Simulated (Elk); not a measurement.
CsH in Elk: the effect of functional

CsH:

```xyz
2
Lattice="0.0000 3.1880 3.1880 3.1880 0.0000 3.1880 3.1880 3.1880 0.0000" Properties=species:S:1:pos:R:3 pbc="T T T"
Cs    0.0000    0.0000    0.0000
H     3.1880    3.1880    3.1880
```

Alike in all runs:

```yaml
Program: Elk 11.2.3 (patched build)
Task: band structure
Potentials_or_basis: APW+lo
rgkmax: 8
k_mesh: 7 × 7 × 7
Occupations: fermi-dirac, width 0.05 eV
Spin: no spin polarisation
```

| functional | gap on the mesh (eV) |
| --- | --- |
| PBEsol | 2.41 |
| LDA | 2.23 |
| TB-mBJ | ? |

Question: What does the run with functional TB-mBJ give?

Answer: gap on the mesh 4.53 eV.

Caveats: spin-orbit coupling is left out, which moves the levels of the heavy elements; the mesh misses the band edges, which the band path finds closer together; this is a model potential without an energy functional, so only levels have meaning (some runs).

Wall-clock times with 2 atoms in the input: LDA band structure, 11 s; PBEsol band structure, 13 s; TB-mBJ band structure, 65 s. They ran on 4 threads of Arm Neoverse V1. The times give a sense of scale, and aren't a controlled comparison. The hosts were shared with other jobs.
